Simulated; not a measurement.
Runs of the program on Te2Mo. The cell holds a slab with vacuum, 6 atoms: a = 3.560 Å, b = 3.560 Å, c = 24.811 Å, α = 90.00°, β = 90.00°, γ = 120.00°.

```tsv
task	level	cutoff (eV)	gap on the mesh (eV)	V0 of scaled cells (Å³/atom)	B0 (GPa)	largest force (eV/Å)
band structure	PBEsol	240	1.02	-	-	0.17
equation of state	LDA	-	-	43.30	(a)	-
equation of state	PBEsol	-	-	(c)	58	-
band structure	r2SCAN	240	1.10	-	-	(b)
band structure	LDA	239	1.02	-	-	0.41
```

Alike in all rows: potentials or basis all-electron LAPW, scalar-relativistic; no spin polarisation; cell as given; k mesh 9 × 9 × 2; smearing fermi-dirac 0.05 eV; basis error allowed 0.002 eV/atom.

Q: Estimate the missing entries.

A: (a) 61; (b) 0.02; (c) 44.11.

Caveats: spin-orbit coupling is left out, which moves the levels of the heavy elements (some runs); the cell was scaled at fixed shape and fractional positions, which overstates the stiffness of a crystal with free parameters, most of all of layers and chains (some runs).

A k mesh can miss the band edges, and the runs leave out spin-orbit coupling on Mo, Te.

Not every run made on this cell is shown here.

Cost: 5 timed runs behind this (inputs of 6 atoms) needed 27 s to 4 min of wall time each (median 30 s), on 4 threads of Intel Xeon 6975P-C (Granite Rapids) or Intel Xeon Platinum 8259CL (Skylake/Cascade Lake). The hosts were shared, so the times are rough. The program was a development build.
